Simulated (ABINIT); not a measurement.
# Fe (Im-3m) in ABINIT: a series of runs

One crystal, Fe, is run at these levels: PBE, RPBE, PBEsol; tasks: equation of state, band structure.

Program: ABINIT 10.8.3 (patched build). These are calculated values, not measurements. Logs are shortened: lines on timing, memory, paths and dates and some standing lists are left out, and cuts for length are marked. The log counts tension as positive stress, the text compression.

### Step 1. Starting point

The structure is cubic, space group Im-3m (No. 229). The conventional cell has a = 2.886 Å, b = 2.886 Å, c = 2.886 Å, α = 90.00°, β = 90.00°, γ = 90.00°. Around Fe (site symmetry m-3m) lie 8 Fe at 2.50 Å.

### Step 2. Equation of state, PBE, collinear spin, ferromagnetic start

The input, run.abi:

```
# Datasets: one volume each
ndtset 7
getwfk -1
scalecart1 3*0.9795861087
scalecart2 3*0.9864848297
scalecart3 3*0.9932883884
scalecart4 3*1.0000000000
scalecart5 3*1.0066227096
scalecart6 3*1.0131594038
scalecart7 3*1.0196128224

# Pseudopotentials
pp_dirpath "./"
pseudos "Fe.GGA_PBE-JTH.xml"

# Structure
acell 3*1.0
rprim
    -2.7268747978     2.7268747978     2.7268747978
     2.7268747978    -2.7268747978     2.7268747978
     2.7268747978     2.7268747978    -2.7268747978
ntypat 1
znucl 26
natom 1
typat 1
xred
     0.0000000000     0.0000000000     0.0000000000

# Plane-wave basis
ecut 22.0
pawecutdg 44.0

# k points
kptopt 1
ngkpt 13 13 13
nshiftk 1
shiftk 0.0 0.0 0.0

# Exchange and correlation
ixc 11

# Bands and occupations
nband 13
occopt 3
tsmear 0.00183747

# Spin
nsppol 2
spinat
     0.0000000000     0.0000000000     3.0000000000

# SCF cycle
nstep 100
tolvrs 1.0e-9

# Output
iomode 3
prtwf 1
prtden 0
prteig 0
prtebands 0
enunit 1
```

Potentials or basis: JTH PAW PBE v2.0.

The run is started by

```console
abinit run.abi > log 2>&1
```

run.abo:

```text
.Version 10.8.3 of ABINIT
 DATASET    1 : space group Im -3 m (#229); Bravais cI (body-center cubic)
================================================================================
 Values of the parameters that define the memory need for DATASET  1.
     intxc =       0    ionmov =       0      iscf =      17    lmnmax =      18
     lnmax =       6     mgfft =      20  mpssoang =       3    mqgrid =    3001
     natom =       1  nloc_mem =       2    nspden =       2   nspinor =       1
    nsppol =       2      nsym =      48    n1xccc =       1    ntypat =       1
    occopt =       3   xclevel =       2
       mpw =         386          nfft =        8000          nkpt =          84
 PAW method is used; the additional fine FFT grid is defined by:
   mgfftf=        30    nfftf =     27000
================================================================================
================================================================================
[... 71 lines left out ...]
 DATASET    7 : space group Im -3 m (#229); Bravais cI (body-center cubic)
================================================================================
 Values of the parameters that define the memory need for DATASET  7.
     intxc =       0    ionmov =       0      iscf =      17    lmnmax =      18
     lnmax =       6     mgfft =      24  mpssoang =       3    mqgrid =    3001
     natom =       1  nloc_mem =       2    nspden =       2   nspinor =       1
    nsppol =       2      nsym =      48    n1xccc =       1    ntypat =       1
    occopt =       3   xclevel =       2
       mpw =         434          nfft =       13824          nkpt =          84
 PAW method is used; the additional fine FFT grid is defined by:
   mgfftf=        30    nfftf =     27000
================================================================================
================================================================================

--------------------------------------------------------------------------------
------------- Echo of variables that govern the present computation ------------
--------------------------------------------------------------------------------
 -outvars: echo values of preprocessed input variables --------
            acell      1.0000000000E+00  1.0000000000E+00  1.0000000000E+00 Bohr
              amu      5.58470000E+01
             ecut      2.20000000E+01 Hartree
           enunit           1
           getwfk          -1
                       outvar_i_n : Printing only first  50 k-points.
              ixc          11
           jdtset        1    2    3    4    5    6    7
                       outvar_i_n : Printing only first  50 k-points.
         kptrlatt       13    0    0      0   13    0      0    0   13
          kptrlen1     6.01466988E+01
          kptrlen2     6.05702810E+01
          kptrlen3     6.09880203E+01
          kptrlen4     6.14001140E+01
          kptrlen5     6.18067492E+01
          kptrlen6     6.22081029E+01
          kptrlen7     6.26043436E+01
            natom           1
            nband          13
           ndtset           7
            ngfft1         20      20      20
            ngfft2         20      20      20
            ngfft3         20      20      20
            ngfft4         20      20      20
            ngfft5         24      24      24
            ngfft6         24      24      24
            ngfft7         24      24      24
          ngfftdg          30      30      30
             nkpt          84
           nspden           2
           nsppol           2
            nstep         100
             nsym          48
           ntypat           1
                       prtocc : prtvol=0, do not print more k-points.
                       1.000000  1.000000  1.000000  1.000000  1.000000  1.000000
                       1.000000  1.000000  0.000000  0.000000  0.000000  0.000000
                       0.000000
                       1.000000  1.000000  1.000000  1.000000  1.000000  1.000000
                       1.000000  1.000000  0.000000  0.000000  0.000000  0.000000
                       0.000000
                       1.000000  1.000000  1.000000  1.000000  1.000000  1.000000
                       1.000000  1.000000  0.000000  0.000000  0.000000  0.000000
                       0.000000
                       1.000000  1.000000  1.000000  1.000000  1.000000  1.000000
                       1.000000  1.000000  0.000000  0.000000  0.000000  0.000000
                       0.000000
                       1.000000  1.000000  1.000000  1.000000  1.000000  1.000000
                       1.000000  1.000000  0.000000  0.000000  0.000000  0.000000
                       0.000000
                       1.000000  1.000000  1.000000  1.000000  1.000000  1.000000
                       1.000000  1.000000  0.000000  0.000000  0.000000  0.000000
[... 118 lines left out ...]
[... 53 lines left out ...]

 chkinp: Checking input parameters for consistency, jdtset=   1.

 chkinp: Checking input parameters for consistency, jdtset=   2.
[... 40 lines left out ...]
 getcut: wavevector=  0.0000  0.0000  0.0000  ngfft=  30  30  30
         ecut(hartree)=     44.000   => boxcut(ratio)=   2.17151

--- Pseudopotential description ------------------------------------------------
- pspini: atom type   1  psp file is ./Fe.GGA_PBE-JTH.xml
 Pseudopotential format is: paw10
 basis_size (lnmax)=  6 (lmn_size= 18), orbitals=   0   0   1   1   2   2
 Spheres core radius: rc_sph= 2.11531574
 Shapefunction is SIN type: shapef(r)=[sin(pi*r/rshp)/(pi*r/rshp)]**2
 Radius for shape functions =  1.80687083
 Compensation charge density is not taken into account in XC energy/potential

   4.97280188E+02                                ecore*ucvol(ha*bohr**3)
--------------------------------------------------------------------------------

================================================================================

--- !BeginCycle
iteration_state: {dtset: 1, }
solver: {iscf: 17, nstep: 100, nline: 4, wfoptalg: 10, }
tolerances: {tolvrs: 1.00E-09, }
...
[... 728 lines left out ...]
 getcut: wavevector=  0.0000  0.0000  0.0000  ngfft=  24  24  24
         ecut(hartree)=     22.000   => boxcut(ratio)=   2.39079

 getcut : COMMENT -
  Note that boxcut > 2.2 ; recall that boxcut=Gcut(box)/Gcut(sphere) = 2
  is sufficient for exact treatment of convolution.
  Such a large boxcut is a waste : you could raise ecut
  e.g. ecut=   31.437438 Hartrees makes boxcut=2

 Fine grid specifications (used for densities):

 getcut: wavevector=  0.0000  0.0000  0.0000  ngfft=  30  30  30
         ecut(hartree)=     44.000   => boxcut(ratio)=   2.11318
--------------------------------------------------------------------------------
[... 178 lines left out ...]
 getcut: wavevector=  0.0000  0.0000  0.0000  ngfft=  24  24  24
         ecut(hartree)=     22.000   => boxcut(ratio)=   2.37537

 getcut : COMMENT -
  Note that boxcut > 2.2 ; recall that boxcut=Gcut(box)/Gcut(sphere) = 2
  is sufficient for exact treatment of convolution.
  Such a large boxcut is a waste : you could raise ecut
  e.g. ecut=   31.033091 Hartrees makes boxcut=2

 Fine grid specifications (used for densities):

 getcut: wavevector=  0.0000  0.0000  0.0000  ngfft=  30  30  30
         ecut(hartree)=     44.000   => boxcut(ratio)=   2.09955
--------------------------------------------------------------------------------
[... 178 lines left out ...]
 getcut: wavevector=  0.0000  0.0000  0.0000  ngfft=  24  24  24
         ecut(hartree)=     22.000   => boxcut(ratio)=   2.36034

 getcut : COMMENT -
  Note that boxcut > 2.2 ; recall that boxcut=Gcut(box)/Gcut(sphere) = 2
  is sufficient for exact treatment of convolution.
  Such a large boxcut is a waste : you could raise ecut
  e.g. ecut=   30.641499 Hartrees makes boxcut=2

 Fine grid specifications (used for densities):

 getcut: wavevector=  0.0000  0.0000  0.0000  ngfft=  30  30  30
         ecut(hartree)=     44.000   => boxcut(ratio)=   2.08626
--------------------------------------------------------------------------------
[... 148 lines left out ...]
-Cartesian components of stress tensor (GPa)         [Pressure= -1.5144E+01 GPa]
- sigma(1 1)=  1.51437555E+01  sigma(3 2)=  0.00000000E+00
- sigma(2 2)=  1.51437555E+01  sigma(3 1)=  0.00000000E+00
- sigma(3 3)=  1.51437555E+01  sigma(2 1)=  0.00000000E+00

== END DATASET(S) ==============================================================
================================================================================

 -outvars: echo values of variables after computation  --------
            acell      1.0000000000E+00  1.0000000000E+00  1.0000000000E+00 Bohr
           etotal1    -1.2444158327E+02
           etotal2    -1.2444144242E+02
           etotal3    -1.2444110299E+02
           etotal4    -1.2444060436E+02
           etotal5    -1.2443999162E+02
           etotal6    -1.2443929187E+02
           etotal7    -1.2443854372E+02
            fcart1    -0.0000000000E+00 -0.0000000000E+00 -0.0000000000E+00
            fcart2    -0.0000000000E+00 -0.0000000000E+00 -0.0000000000E+00
            fcart3    -0.0000000000E+00 -0.0000000000E+00 -0.0000000000E+00
            fcart4    -0.0000000000E+00 -0.0000000000E+00 -0.0000000000E+00
            fcart5    -0.0000000000E+00 -0.0000000000E+00 -0.0000000000E+00
            fcart6    -0.0000000000E+00 -0.0000000000E+00 -0.0000000000E+00
            fcart7    -0.0000000000E+00 -0.0000000000E+00 -0.0000000000E+00
            rprim1    -2.6712086721E+00  2.6712086721E+00  2.6712086721E+00
                       2.6712086721E+00 -2.6712086721E+00  2.6712086721E+00
                       2.6712086721E+00  2.6712086721E+00 -2.6712086721E+00
[... 17 lines left out ...]
                       2.7803565089E+00  2.7803565089E+00 -2.7803565089E+00
           strten1     7.7755981486E-05  7.7755981486E-05  7.7755981486E-05
                       0.0000000000E+00  0.0000000000E+00  0.0000000000E+00
           strten2     2.0974370856E-04  2.0974370856E-04  2.0974370856E-04
                       0.0000000000E+00  0.0000000000E+00  0.0000000000E+00
           strten3     3.1867394824E-04  3.1867394824E-04  3.1867394824E-04
                       0.0000000000E+00  0.0000000000E+00  0.0000000000E+00
           strten4     4.0083556320E-04  4.0083556320E-04  4.0083556320E-04
                       0.0000000000E+00  0.0000000000E+00  0.0000000000E+00
           strten5     4.6328545743E-04  4.6328545743E-04  4.6328545743E-04
                       0.0000000000E+00  0.0000000000E+00  0.0000000000E+00
           strten6     5.0700457717E-04  5.0700457717E-04  5.0700457717E-04
                       0.0000000000E+00  0.0000000000E+00  0.0000000000E+00
           strten7     5.1472578732E-04  5.1472578732E-04  5.1472578732E-04
                       0.0000000000E+00  0.0000000000E+00  0.0000000000E+00
 Calculation completed.
```

Run time: 3.1 min. Hardware: 1 thread of Arm Neoverse V1, shared host; peak memory 0.15 GiB.

What came out:

* Equilibrium volume: 11.28 Å³/atom (rough: see the caveat)
* Bulk modulus: 223 GPa (rough)

Energy against volume, from the lowest point:
```
volume (Å³/atom)  energy (meV/atom)
          11.298               0.00
          11.538               3.83
          11.778              13.07
          12.019              26.64
          12.259              43.31
          12.499              62.35
          12.740              82.71
```

Caveat: the cutoff is too short for stress, so the log's stress isn't used; pressures at fixed basis lie under the slope of the energies; the fit is doubtful: noisy points or a state that changes with volume; the minimum lies near or beyond the end of the volumes run.

### Step 3. Band structure, RPBE, collinear spin, ferromagnetic start

The input, run.abi:

```
# Datasets: ground state, then fixed potential
ndtset 2

# Pseudopotentials
pp_dirpath "./"
pseudos "Fe.GGA_PBE-JTH.xml"

# Structure
acell 2.4993493153 2.4993493153 2.4993493153 Angstrom
rprim
    -0.5773502692     0.5773502692     0.5773502692
     0.5773502692    -0.5773502692     0.5773502692
     0.5773502692     0.5773502692    -0.5773502692
ntypat 1
znucl 26
natom 1
typat 1
xred
     0.0000000000     0.0000000000     0.0000000000

# Plane-wave basis
ecut 26.0
pawecutdg 48.0

# Exchange and correlation
ixc 15

# Bands and occupations
occopt 3
tsmear 0.05 eV

# Spin
nsppol 2
spinat
     0.0000000000     0.0000000000     3.0000000000

# SCF cycle
nstep 100

# Output
iomode 3
prtwf 0
prteig 0
prtebands 0
enunit 1
prtden1 1

# Dataset 1
kptopt1 1
ngkpt1 13 13 13
nshiftk1 1
shiftk1 0.0 0.0 0.0
nband1 13
tolvrs1 1.0e-9

# Dataset 2: bands along G-H-N-G-P-H
iscf2 -2
getden2 1
nband2 19
nbdbuf2 4
tolwfr2 1.0e-11
kptopt2 -5
ndivsm2 5
prteig2 1
prtvol2 -3
kptbounds2
     0.0000000000     0.0000000000     0.0000000000
     0.5000000000    -0.5000000000     0.5000000000
     0.0000000000     0.0000000000     0.5000000000
     0.0000000000     0.0000000000     0.0000000000
     0.2500000000     0.2500000000     0.2500000000
     0.5000000000    -0.5000000000     0.5000000000
```

Potentials or basis: JTH PAW PBE v2.0.

The run is started by

```console
abinit run.abi > log 2>&1
```

Run time: 56 s. Hardware: 1 thread of Arm Neoverse V1, shared host; peak memory 0.12 GiB.

The run converged. Its results:

* Free energy: -3384.2111 eV
* Pressure: -4.4 GPa
* Band gap on the k mesh: none (metal or under the smearing width)
* Net moment: 2.31 μB per cell
* Site moments: Fe +2.38 μB
* Valence electrons inside the program's atomic spheres: Fe 14.37 (radii [1.1194] Å)

Levels at the corners of the path, in eV from the Fermi level:
Spin up:
| point | band 5 | band 6 | band 7 | band 8 | band 9 | band 10 | band 11 | band 12 | band 13 | band 14 |
| --- | --- | --- | --- | --- | --- | --- | --- | --- | --- | --- |
| Γ | -8.11 | -2.20 | -2.20 | -2.20 | -1.09 | -1.09 | 24.15 | 24.15 | 24.15 | 29.08 |
| H | -4.52 | -4.52 | 0.03 | 0.03 | 0.03 | 9.45 | 9.45 | 9.45 | 15.06 | 15.06 |
| N | -4.62 | -3.19 | -1.03 | -0.92 | 0.27 | 0.45 | 6.89 | 17.72 | 19.23 | 22.58 |
| Γ | -8.11 | -2.20 | -2.20 | -2.20 | -1.09 | -1.09 | 24.15 | 24.15 | 24.15 | 29.08 |
| P | -3.06 | -3.06 | -3.06 | -0.89 | -0.89 | 8.22 | 8.22 | 8.22 | 10.16 | 37.58 |
| H | -4.52 | -4.52 | 0.03 | 0.03 | 0.03 | 9.45 | 9.45 | 9.45 | 15.06 | 15.06 |
Spin down:
| point | band 4 | band 5 | band 6 | band 7 | band 8 | band 9 | band 10 | band 11 |
| --- | --- | --- | --- | --- | --- | --- | --- | --- |
| Γ | -51.17 | -8.02 | -0.10 | -0.10 | -0.10 | 1.86 | 1.86 | 23.79 |
| H | -51.44 | -2.58 | -2.58 | 2.43 | 2.43 | 2.43 | 9.66 | 9.66 |
| N | -51.17 | -3.28 | -1.32 | 0.46 | 1.71 | 2.10 | 2.71 | 8.35 |
| Γ | -51.17 | -8.02 | -0.10 | -0.10 | -0.10 | 1.86 | 1.86 | 23.79 |
| P | -51.36 | -1.57 | -1.57 | -1.57 | 2.15 | 2.15 | 9.13 | 9.13 |
| H | -51.44 | -2.58 | -2.58 | 2.43 | 2.43 | 2.43 | 9.66 | 9.66 |

Caveat: the PAW data sets were made with another functional, which shifts forces and pressure a little.

### Step 4. Band structure, PBEsol, collinear spin, ferromagnetic start

run.abi, as its differences from that of step 3:

```diff
@@ -8,7 +8,7 @@
 # Structure
-acell 2.4993493153 2.4993493153 2.4993493153 Angstrom
+acell 3*1.0
 rprim
-    -0.5773502692     0.5773502692     0.5773502692
-     0.5773502692    -0.5773502692     0.5773502692
-     0.5773502692     0.5773502692    -0.5773502692
+    -2.7268747978     2.7268747978     2.7268747978
+     2.7268747978    -2.7268747978     2.7268747978
+     2.7268747978     2.7268747978    -2.7268747978
 ntypat 1
@@ -25,3 +25,3 @@
 # Exchange and correlation
-ixc 15
+ixc -116133
 
@@ -46,2 +46,5 @@
 prtden1 1
+prtvha1 1
+prtvclmb1 1
+prtpot1 1
 
@@ -64,3 +67,2 @@
 prteig2 1
-prtvol2 -3
 kptbounds2
```

The run is started by

```console
abinit run.abi > log 2>&1
```

Run time: 61 s. Hardware: 1 thread of Arm Neoverse V1, shared host; peak memory 0.13 GiB.

It converged, with:

| Property | Result |
| --- | --- |
| Free energy | -3383.9155 eV |
| Pressure | -18.2 GPa |
| Band gap on the k mesh | none (metal or under the smearing width) |
| Net moment | 2.27 μB per cell |
| Site moments | Fe +2.32 μB |
| Valence electrons inside the program's atomic spheres | Fe 14.38 (radii [1.1194] Å) |

Levels at the corners of the path, in eV from the Fermi level:
Spin up:
```csv
point,band 5,band 6,band 7,band 8,band 9,band 10,band 11,band 12,band 13,band 14
Γ,-8.21,-2.19,-2.19,-2.19,-1.03,-1.03,24.09,24.09,24.09,29.00
H,-4.51,-4.51,0.05,0.05,0.05,9.34,9.34,9.34,15.03,15.03
N,-4.65,-3.19,-0.99,-0.86,0.30,0.37,6.82,17.65,19.11,22.49
Γ,-8.21,-2.19,-2.19,-2.19,-1.03,-1.03,24.09,24.09,24.09,29.00
P,-3.08,-3.08,-3.08,-0.83,-0.83,8.17,8.17,8.17,10.01,37.52
H,-4.51,-4.51,0.05,0.05,0.05,9.34,9.34,9.34,15.03,15.03
```
Spin down:
| point | band 5 | band 6 | band 7 | band 8 | band 9 | band 10 |
| --- | --- | --- | --- | --- | --- | --- |
| Γ | -7.99 | -0.17 | -0.17 | -0.17 | 1.69 | 1.69 |
| H | -2.68 | -2.68 | 2.37 | 2.37 | 2.37 | 9.68 |
| N | -3.32 | -1.37 | 0.54 | 1.57 | 1.93 | 2.65 |
| Γ | -7.99 | -0.17 | -0.17 | -0.17 | 1.69 | 1.69 |
| P | -1.59 | -1.59 | -1.59 | 1.97 | 1.97 | 9.16 |
| H | -2.68 | -2.68 | 2.37 | 2.37 | 2.37 | 9.68 |

Caveat: so large a pressure means that the cell lies far from this level's equilibrium, or that cutoff or potentials fall short; the potentials were made for another functional, which shifts forces and pressure.

### Step 5. Overview

| task | level | cutoff (eV) | fine-grid cutoff | gap on the mesh (eV) | pressure (GPa) | moment (μB) |
| --- | --- | --- | --- | --- | --- | --- |
| equation of state | PBE | 599 | 1197.3 eV | - | - | - |
| band structure | RPBE | 707 | 1306.15 eV | none | -4.4 | 2.31 |
| band structure | PBEsol | 707 | 1306.15 eV | none | -18.2 | 2.27 |

Alike in all rows: potentials or basis JTH PAW PBE v2.0; spin collinear, ferromagnetic start; cell as given; k mesh 13 × 13 × 13; smearing fermi-dirac 0.05 eV.

Caveats: pressures at fixed basis lie under the slope of the energies (some runs); the fit is doubtful: noisy points or a state that changes with volume (some runs); the minimum lies near or beyond the end of the volumes run (some runs); the PAW data sets were made with another functional, which shifts forces and pressure a little (some runs); so large a pressure means that the cell lies far from this level's equilibrium, or that cutoff or potentials fall short (some runs); the potentials were made for another functional, which shifts forces and pressure (some runs).

Absolute energies hang on the potentials; compare differences alone.
